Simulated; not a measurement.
## NiCl₂: quadrupole couplings from first principles

```
CELL_PARAMETERS angstrom
1.73572 1.00212 5.95762
-1.73572 1.00212 5.95762
0.00000 -2.00424 5.95762
ATOMIC_POSITIONS crystal
Ni 0.00000 0.00000 0.00000
Cl 0.25987 0.25987 0.25987
Cl 0.74013 0.74013 0.74013
```

Atoms are numbered in the order listed.

The conventional cell has a = 3.471 Å, b = 3.471 Å, c = 17.873 Å, α = 90.00°, β = 90.00°, γ = 120.00°. Ni (atom 1) is surrounded by 6 Cl at 2.40 Å. Cl (atom 2) has 3 Ni at 2.40 Å as nearest neighbours.

Structure from Materials Project entry mp-27396 (possibly hypothetical), not relaxed further.

Semilocal functionals without U often leave such compounds metallic or with too small a gap, and the real magnetic order may differ.

The magnetic state is the one reached from the start moments; no search over orders was made, so it needn't be the ground state.

All numbers are computed: DFT, r2SCAN, all-electron PAW with datasets made for the crystal, scalar-relativistic; DFT, r2SCAN, PAW with the program's default frozen-core files, scalar-relativistic.

For the crystal-made all-electron datasets (AE datasets): a Γ-centred 14×14×14 k mesh, Fermi–Dirac smearing of 0.03 eV, cutoff 280 eV (chosen by the program for this cell), spin-polarised from start moments Ni1 1.5 μB, ending with a cell moment of 2.00 μB. PAW takes a cutoff of 500 eV at this cell (files made with PBE, cores remade for this functional). The runs share mesh, smearing and spin set-up.

Vzz is the principal value of largest size of the traceless field-gradient tensor, in 10²¹ V/m², and η = (Vxx − Vyy)/Vzz with |Vzz| ≥ |Vyy| ≥ |Vxx|.

```csv
site,site symmetry,"Vzz (η), AE datasets","Vzz (η), PAW"
Ni1,-3m,0.24 (η = 0.00),0.27 (η = 0.00)
Cl2,3m,-3.48 (η = 0.00),-3.47 (η = 0.00)
```

The Cartesian tensor at Cl2 from AE datasets, in 10²¹ V/m²:

```
 1.74  0.00  0.00
 0.00  1.74  0.00
 0.00  0.00 -3.48
```

(1) Taking Q(Cl-35) = -0.0817 b, what quadrupole coupling constant follows at Cl2 from AE datasets?

Results:

(1) Cq = eQVzz/h = 24.180 MHz × -0.0817 × (-3.48) = 6.87 MHz.

Time and hardware: of two timed runs behind this (inputs of 3 atoms), the shorter needed 87 s of wall time and the longer 2.9 min, on one thread of AMD EPYC 9R45 (Zen 5). Launch command: `dft run input.yaml --threads 1 --pin off --max-ram 6144MiB --backend cpu --events-out ev --progress --plain --runs-dir out`. The hosts were shared, and the program was a development build.
